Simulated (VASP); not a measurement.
# RbCl: relaxation of cell and atoms with LDA

Crystal: RbCl.

```
Rb Cl
1.0
     3.93597    0.00000    0.00000
     0.00000    3.93597    0.00000
     0.00000    0.00000    3.93597
Rb Cl
1 1
Direct
  0.00000 0.00000 0.00000
  0.50000 0.50000 0.50000
```

Measurements of this composition are mostly on another form, of space group No. 225.

* Program: VASP 6.6.1
* Task: relaxation of cell and atoms
* Functional: LDA
* Potentials or basis: VASP PAW LDA potentials, release 64 (Rb_sv, Cl)
* Cutoff: 600 eV
* k mesh: 6 × 6 × 6
* Occupations: gaussian, width 0.02 eV
* Spin: no spin polarisation
* Dipole correction: no
* Further INCAR settings: ALGO = Normal; EDIFF = 1e-07; IBRION = 2; EDIFFG = -0.005; NSW = 100; ISIF = 3

- Relaxed volume: 27.20 Å³/atom
- Relaxed cell: a = 3.789 Å, b = 3.789 Å, c = 3.789 Å, α = 90.00°, β = 90.00°, γ = 90.00°
- Space group after relaxing (to 0.05 Å): Pm-3m (No. 221)
- Energy gained by relaxing: 26.2 meV/atom
- Ionic steps: 4
- Pressure after relaxing: 0.0 GPa
- Band gap on the k mesh: 5.10 eV, indirect (least direct gap 5.17 eV)

Step by step:
```csv
step,energy change (eV),largest force (eV/Å),pressure (GPa),volume (Å³)
1,0.0000,0.0000,-2.28,60.98
2,-0.0416,0.0000,-1.18,57.22
3,-0.0523,0.0000,-0.13,54.69
4,-0.0524,0.0000,0.01,54.41
```

Final structure:
```
Rb Cl
1.0
     3.78920    0.00000    0.00000
     0.00000    3.78920    0.00000
     0.00000    0.00000    3.78920
Rb Cl
1 1
Direct
  0.00000 0.00000 0.00000
  0.50000 0.50000 0.50000
```

Levels at points of the mesh, in eV from the valence-band top:
| k point | band 6 | band 7 | band 8 | band 9 | band 10 | band 11 |
| --- | --- | --- | --- | --- | --- | --- |
| (0.00, 0.00, 0.00) | -0.07 | -0.07 | -0.07 | 5.10 | 5.80 | 5.80 |
| (0.50, 0.00, 0.00) | -1.88 | -0.27 | -0.27 | 7.33 | 8.50 | 8.70 |
| (0.50, 0.50, 0.00) | -0.93 | -0.93 | 0.00 | 5.95 | 6.79 | 8.77 |
| (0.50, 0.50, 0.50) | -1.56 | -1.56 | -1.56 | 9.92 | 9.92 | 9.92 |

Wall time 14 s on 1 thread of Intel(R) Xeon(R) 6975P-C (Granite Rapids), with other jobs on the host, peak memory 0.17 GiB.

A k mesh can miss the band edges. LDA gaps usually lie below the measured ones, often by a third to a half.
